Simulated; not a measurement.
Stress against strain in BN

```
CELL_PARAMETERS angstrom
0.00000 1.80750 1.80750
1.80750 0.00000 1.80750
1.80750 1.80750 0.00000
ATOMIC_POSITIONS crystal
B 0.00000 0.00000 0.00000
N 0.75000 0.75000 0.75000
```

Atom numbers follow the list: B1, N2.

The geometry is COD entry 9008834, unchecked; take it as a test cell.

All numbers below come from DFT, LDA, all-electron LAPW, scalar-relativistic.

Settings: a Γ-centred 11×11×11 k mesh, Fermi–Dirac smearing of 0.02 eV, basis error target 0.5 meV/atom, no spin polarisation.

The strain is applied along the Cartesian axes of the cell as listed (γ is the engineering shear, twice εxy = εyz = εzx). Fractional coordinates are held (clamped ions).

σ is the change of stress from the unstrained cell, whose pressure is -10.85 GPa (positive in compression); in σ tension is positive, so slopes are stress–strain coefficients at that pressure.

Only quantities that a quadratic follows smoothly over the whole series are listed; rougher ones are left out.

| γ | σxy (GPa) |
| --- | --- |
| -0.0200 | -9.11 |
| -0.0100 | -4.50 |
| 0.0000 | 0.00 |
| 0.0200 | 8.74 |

(1) Fit the series and read off the stiffness at zero strain.

(2) One run, at γ = 0.0100, is withheld. Predict its row.

## Answers

(1) Least-squares fits y = p0 + p1 x + p2 x² to the rows give σxy (GPa): p1 = 446, p2 = -470. So C44 (clamped ions) = 446 GPa.

(2) The fits give 4.42; the run gave 4.41.

Cost: 5 timed runs behind this (inputs of 2 atoms) needed 6.9 to 18 s of wall time each (median 17 s), on one thread of Arm Neoverse V2 or Intel Xeon Platinum 8488C (Sapphire Rapids). Launch command: `dft run input.yaml --threads 1 --pin off --max-ram 3072MiB --backend cpu --events-out ev --progress --plain --runs-dir out`. The hosts were shared with other jobs. The program was a development build.
